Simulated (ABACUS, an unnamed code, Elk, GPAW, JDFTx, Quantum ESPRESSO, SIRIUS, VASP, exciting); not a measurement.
One calculation of MgS, 10 ways

```xyz
2
Lattice="0.0000 2.6016 2.6016 2.6016 0.0000 2.6016 2.6016 2.6016 0.0000" Properties=species:S:1:pos:R:3 pbc="T T T"
S     2.6016    2.6016    2.6016
Mg    0.0000    0.0000    0.0000
```

Alike in all runs: task equation of state; functional PBE; k mesh 9 × 9 × 9; occupations fermi-dirac, width 0.05 eV; no spin polarisation; no spin-orbit coupling.

| program and potentials | plane-wave cutoff (eV) | notes | equilibrium volume (Å³/atom) | bulk modulus (GPa) |
| --- | --- | --- | --- | --- |
| exciting, all-electron LAPW+lo, shipped species files, valence relativity iora* | - | - | 17.87 | 73.9 |
| unnamed code, unnamed-code PAW (earlier soft set) | 420 | - | 17.88 | 73.9 |
| GPAW, GPAW PAW data sets (gpaw-data 1.2.1) | 800 | - | 17.86 | 74.2 |
| Quantum ESPRESSO, SSSP 1.3 efficiency PBE | 748 | - | 17.80 | 74.9 |
| ABACUS, PseudoDojo NC SR 0.4.1 PBE standard, plane waves | 1143 | - | 17.90 | 73.9 |
| JDFTx, PseudoDojo-SR-PBE-0.5-standard | 1143 | - | 17.90 | 73.9 |
| Elk, all-electron APW+lo, large basis | - | - | 17.88 | 73.9 |
| unnamed code, all-electron LAPW, scalar-relativistic | - | - | 17.88 | 73.9 |
| SIRIUS, PseudoDojo 0.4.1 PBE standard (scalar relativistic) | 1152 | - | 17.90 | 73.8 |
| VASP, PBE PAW files Mg, S, 520 eV | 520 | - | 17.82 | 74.6 |

The equilibrium volume spans 17.80 (Quantum ESPRESSO, SSSP 1.3 efficiency PBE) to 17.90 Å³/atom (JDFTx, PseudoDojo-SR-PBE-0.5-standard), with all-electron results at 17.87 to 17.88. The bulk modulus spans 73.8 (SIRIUS, PseudoDojo 0.4.1 PBE standard (scalar relativistic)) to 74.9 GPa (Quantum ESPRESSO, SSSP 1.3 efficiency PBE), with all-electron results at 73.9.

The functional is the same throughout but for its coding, so the spread measures potentials, basis and numerics; runs on potential files found faulty are left out.

The equation of state of rocksalt MgS is nearly independent of the implementation, and the small differences that remain are ordered. The two smallest volumes, 17.80 and 17.82 Å³/atom, go with the two largest bulk moduli, 74.9 and 74.6 GPa, and no row reverses this relation, though several tie. This is what a largely ionic solid should show: the Madelung attraction is balanced by closed-shell overlap repulsion between Mg and the large, polarisable sulfide ion, and that repulsion steepens quickly as the lattice contracts. The differences in stiffness therefore probably follow mostly from where each curve has its minimum, and are not separate errors in its curvature.

The three PseudoDojo runs share a volume of 17.90 Å³/atom despite coming from different programs, which suggests that the slight expansion relative to the all-electron results belongs to the potentials and not to the solvers. Since only the rocksalt arrangement was computed, the results do not establish its stability against the tetrahedrally coordinated polymorphs.

Wall times with 2 atoms in the input: PBE equation of state in the unnamed code (2 runs), 5.4 to 56 s each on one thread. The times give a sense of scale. The hosts were shared with other jobs. The unnamed code was a development build. Quantum ESPRESSO was version 7.5.
